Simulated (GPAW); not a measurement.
Write an ASE script for GPAW 26.7.0 that does the following.

```
Task                : single point
Functional          : LDA
Potentials or basis : the program's PAW data sets (release 1.2.1) made for this functional
Cutoff              : 650 eV
Basis               : pw
k mesh              : 8 × 8 × 8
Occupations         : fermi-dirac, width 0.05 eV
Spin                : no spin polarisation
Maxiter             : 120
Convergence         : default
```

The structure of SiC (Moissanite 3C) lies in SiC.cif:

```cif
data_SiC
_cell_length_a 4.35800000
_cell_length_b 4.35800000
_cell_length_c 4.35800000
_cell_angle_alpha 90.00000000
_cell_angle_beta 90.00000000
_cell_angle_gamma 90.00000000
_space_group_name_H-M_alt 'F-43m'
_space_group_name_Hall 'F -4 2 3'
_space_group_IT_number 216
loop_
_space_group_symop_operation_xyz
'x,y,z'
'y,-x,-z'
'-x,-y,z'
'-y,x,-z'
'x,-y,-z'
'y,x,z'
'-x,y,-z'
'-y,-x,z'
'z,x,y'
'-z,y,-x'
'z,-x,-y'
'-z,-y,x'
'-z,x,-y'
'z,y,x'
'-z,-x,y'
'z,-y,-x'
'y,z,x'
'-x,-z,y'
'-y,z,-x'
'x,-z,-y'
'-y,-z,x'
'x,z,y'
'y,-z,-x'
'-x,z,-y'
'x,y+1/2,z+1/2'
'y,-x+1/2,-z+1/2'
'-x,-y+1/2,z+1/2'
'-y,x+1/2,-z+1/2'
'x,-y+1/2,-z+1/2'
'y,x+1/2,z+1/2'
'-x,y+1/2,-z+1/2'
'-y,-x+1/2,z+1/2'
'z,x+1/2,y+1/2'
'-z,y+1/2,-x+1/2'
'z,-x+1/2,-y+1/2'
'-z,-y+1/2,x+1/2'
'-z,x+1/2,-y+1/2'
'z,y+1/2,x+1/2'
'-z,-x+1/2,y+1/2'
'z,-y+1/2,-x+1/2'
'y,z+1/2,x+1/2'
'-x,-z+1/2,y+1/2'
'-y,z+1/2,-x+1/2'
'x,-z+1/2,-y+1/2'
'-y,-z+1/2,x+1/2'
'x,z+1/2,y+1/2'
'y,-z+1/2,-x+1/2'
'-x,z+1/2,-y+1/2'
'x+1/2,y,z+1/2'
'y+1/2,-x,-z+1/2'
'-x+1/2,-y,z+1/2'
'-y+1/2,x,-z+1/2'
'x+1/2,-y,-z+1/2'
'y+1/2,x,z+1/2'
'-x+1/2,y,-z+1/2'
'-y+1/2,-x,z+1/2'
'z+1/2,x,y+1/2'
'-z+1/2,y,-x+1/2'
'z+1/2,-x,-y+1/2'
'-z+1/2,-y,x+1/2'
'-z+1/2,x,-y+1/2'
'z+1/2,y,x+1/2'
'-z+1/2,-x,y+1/2'
'z+1/2,-y,-x+1/2'
'y+1/2,z,x+1/2'
'-x+1/2,-z,y+1/2'
'-y+1/2,z,-x+1/2'
'x+1/2,-z,-y+1/2'
'-y+1/2,-z,x+1/2'
'x+1/2,z,y+1/2'
'y+1/2,-z,-x+1/2'
'-x+1/2,z,-y+1/2'
'x+1/2,y+1/2,z'
'y+1/2,-x+1/2,-z'
'-x+1/2,-y+1/2,z'
'-y+1/2,x+1/2,-z'
'x+1/2,-y+1/2,-z'
'y+1/2,x+1/2,z'
'-x+1/2,y+1/2,-z'
'-y+1/2,-x+1/2,z'
'z+1/2,x+1/2,y'
'-z+1/2,y+1/2,-x'
'z+1/2,-x+1/2,-y'
'-z+1/2,-y+1/2,x'
'-z+1/2,x+1/2,-y'
'z+1/2,y+1/2,x'
'-z+1/2,-x+1/2,y'
'z+1/2,-y+1/2,-x'
'y+1/2,z+1/2,x'
'-x+1/2,-z+1/2,y'
'-y+1/2,z+1/2,-x'
'x+1/2,-z+1/2,-y'
'-y+1/2,-z+1/2,x'
'x+1/2,z+1/2,y'
'y+1/2,-z+1/2,-x'
'-x+1/2,z+1/2,-y'
loop_
_atom_site_label
_atom_site_type_symbol
_atom_site_symmetry_multiplicity
_atom_site_Wyckoff_symbol
_atom_site_fract_x
_atom_site_fract_y
_atom_site_fract_z
_atom_site_occupancy
Si1 Si 4 a 0.0000000000 0.0000000000 0.0000000000 1
C1 C 4 c 0.2500000000 0.2500000000 0.2500000000 1
```

The input as run:

run.py

```python
import spglib
from ase import Atoms
from ase.dft.bandgap import bandgap
from ase.io import read, write
from ase.units import GPa
from gpaw import GPAW, PW

atoms = read('SiC.cif')
cell, positions, numbers = spglib.find_primitive(
    (atoms.cell[:], atoms.get_scaled_positions(), atoms.numbers), symprec=1e-4)
atoms = Atoms(numbers, cell=cell, scaled_positions=positions, pbc=True)

calc = GPAW(mode=PW(650),
            xc='LDA',
            kpts={'size': (8, 8, 8), 'gamma': True},
            occupations={'name': 'fermi-dirac', 'width': 0.05},
            nbands=11,
            maxiter=120,
            txt='gpaw.txt')
atoms.calc = calc
energy = atoms.get_potential_energy()
forces = atoms.get_forces()
stress = atoms.get_stress()
calc.write('gs.gpw')
write('result.traj', atoms)
print(f'Energy: {energy:.6f} eV')
print('Forces (eV/A):')
print(forces.round(4))
print('Stress (GPa):', (stress / GPa).round(3))
print('Fermi level:', round(calc.get_fermi_level(), 4), 'eV')
print(f'Gap: {bandgap(calc)[0]:.4f} eV, direct: {bandgap(calc, direct=True)[0]:.4f} eV')
```

Potentials or basis: the program's PAW data sets (release 1.2.1) made for this functional, pw.

The run is started by

```console
$ OMP_NUM_THREADS=1 python run.py
```

It gave:

The pressure is -3.2 GPa and the band gap on the k mesh is 1.31 eV, indirect (least direct gap 4.51 eV).

Caveat: the cutoff is short for stress and forces, so pressures can be off by a GPa or more.

It took 3.5 s on 1 thread of Intel(R) Xeon(R) 6975P-C (Granite Rapids), with other jobs on the host, peak memory 0.13 GiB.
